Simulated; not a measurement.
# CuAgO2 (database structure): how the settings move a single-point run

Question: which choices in the input matter for CuAgO2 (database structure)?

Program: an electronic-structure code. Level of theory: reference: DFT r2SCAN, plane waves, PAW, scalar-relativistic, no spin polarisation. These are calculated values, not measurements.

## (1) Starting point

It takes space group C2/m (No. 12, monoclinic). The conventional cell has a = 6.122 Å, b = 2.830 Å, c = 5.918 Å, α = 90.00°, β = 107.99°, γ = 90.00°. O (site symmetry m) is surrounded by 2 Cu at 1.88 Å and 1 Ag at 2.22 Å. Ag (site symmetry 2/m) has 2 O at 2.22 Å as nearest neighbours. Cu (site symmetry 2/m) is surrounded by 4 O at 1.88 Å.

Structure file:

```xyz
8
Lattice="4.8883 1.4151 -5.6284 3.0610 -1.4151 0.0000 1.2336 1.4151 5.6284" Properties=species:S:1:pos:R:3 pbc="T T T"
O     2.6756    1.4151    3.9342
O     4.5030    1.4151   -1.6941
O     4.6799    0.0000    1.6941
O     6.5073    0.0000   -3.9342
Ag    0.0000    0.0000    0.0000
Ag    3.0610    1.4151    0.0000
Cu    2.1473    0.0000    2.8142
Cu    3.9746    0.0000   -2.8142
```

## (2) The reference run

input.yaml

```yaml
crystal:
  lattice:
    - [4.88831647, 1.41510713, -5.62836591]
    - [3.06096014, -1.41510713, 0.0]
    - [1.23360382, 1.41510713, 5.62836591]
  atoms:
    - { symbol: O, position: [0.22335, 0.1457, 0.92235] }
    - { symbol: O, position: [0.72335, 0.1457, 0.42235] }
    - { symbol: O, position: [0.27665, 0.8543, 0.57765] }
    - { symbol: O, position: [0.77665, 0.8543, 0.07765] }
    - { symbol: Ag, position: [0.0, 0.0, 0.0] }
    - { symbol: Ag, position: [0.5, 0.0, 0.5] }
    - { symbol: Cu, position: [0.0, 0.5, 0.5] }
    - { symbol: Cu, position: [0.5, 0.5, 0.0] }
  symmetry: { tolerance: 0.0003 }
kpoints:
  mp_grid: { grid: [4, 7, 4], shift: [0, 0, 0] }
magnetization:
  spin_polarized: false
scf:
  occupations: { method: fermi_dirac }
hamiltonian:
  pseudopotentials: { kind: paw }
  xc: r2scan
basis:
  ecutwfc: 500
output:
  forces: true
  stress: true
  eigenvalues: true
```

Launch:

```console
dft run input.yaml --threads 1 --pin off --max-ram 2560MiB --backend cpu --events-out ev --progress --plain --runs-dir out
```

## (3) Changed: dispersion d3bj

Changes to input.yaml since step 2:

```diff
@@ -24,2 +24,3 @@
   xc: r2scan
+  dispersion: d3bj
 basis:
```

## (4) Variant: pseudopotentials.source jth, xc rpbe, ecutrho_ratio 6

Changes to input.yaml since step 2:

```diff
@@ -22,6 +22,7 @@
 hamiltonian:
-  pseudopotentials: { kind: paw }
-  xc: r2scan
+  pseudopotentials: { kind: paw, source: jth }
+  xc: rpbe
 basis:
   ecutwfc: 500
+  ecutrho_ratio: 6
 output:
```

## (5) Variant: ecutrho_ratio 8

Changes to input.yaml since step 2:

```diff
@@ -26,2 +26,3 @@
   ecutwfc: 500
+  ecutrho_ratio: 8
 output:
```

## (6) Variant: mp_grid.shift [0.5, 0.5, 0.5], preconditioner resta

Changes to input.yaml since step 2:

```diff
@@ -16,3 +16,3 @@
 kpoints:
-  mp_grid: { grid: [4, 7, 4], shift: [0, 0, 0] }
+  mp_grid: { grid: [4, 7, 4], shift: [0.5, 0.5, 0.5] }
 magnetization:
@@ -21,2 +21,3 @@
   occupations: { method: fermi_dirac }
+  mixing: { preconditioner: resta }
 hamiltonian:
```

Q: Predict the outcome of this session. Wanted: for each run, ending; energy change; pressure; gap; force.

As calculated:

```csv
run,ending,energy change,pressure (GPa),gap (eV),force (eV/Å),cycles,time
reference,converged,0,-5.7,0.04,0.34,11,53 s
1: dispersion d3bj,converged,-130.7 meV/atom (offset of the dispersion model),-7.4,0.04,0.34,11,51 s
"2: pseudopotentials.source jth, xc rpbe, ecutrho_ratio 6",converged,not comparable,5.5,0.00,0.36,10,24 s
3: ecutrho_ratio 8,converged,0.0 meV/atom,-5.7,0.04,0.34,11,69 s
"4: mp_grid.shift [0.5, 0.5, 0.5], preconditioner resta",converged,-0.4 meV/atom,-5.7,0.13,0.34,10,48 s
```

Residual by cycle in the longest SCF loop of each run; runs are numbered as in the table. The quantity is the density residual dr2, in eV.

```csv
cycle,reference,run 1,run 2,run 3,run 4
1,0.201,0.201,2.17,0.201,0.197
2,0.0423,0.0423,0.205,0.0423,0.809
3,0.0611,0.0611,0.0362,0.0611,0.141
4,0.00561,0.00561,0.005,0.00561,0.00521
5,4.4e-4,4.4e-4,0.00118,4.4e-4,0.0017
6,3.3e-4,3.3e-4,1.7e-4,3.3e-4,1.3e-4
7,7.7e-5,7.7e-5,2.9e-5,7.4e-5,2.2e-5
8,7.1e-6,7.1e-6,2.5e-6,6.9e-6,1.6e-6
9,1.9e-6,1.9e-6,1.8e-7,2.0e-6,1.4e-7
10,4.8e-7,4.8e-7,2.3e-8,4.8e-7,1.0e-8
11,3.5e-8,3.5e-8,-,2.8e-8,-
```

Of the converged runs whose energies compare with the reference's, «mp_grid.shift [0.5, 0.5, 0.5], preconditioner resta» moves the energy most (-0.4 meV/atom). Run 2 ran under the cutoff that the potentials recommend, as the log warns, so basis error is mixed into its values, and swamps them where the cutoff is far short. Of the variants the dearest is «ecutrho_ratio 8» (69 s), the cheapest «pseudopotentials.source jth, xc rpbe, ecutrho_ratio 6» (24 s), on a shared host.

The reference has limits of its own: its mesh is coarse for a cell with so small a gap or none.

Timing: 5 timed runs behind this (inputs of 8 atoms) needed 24 to 69 s of wall time each (median 51 s), on one thread (processor not recorded). The program was a development build.
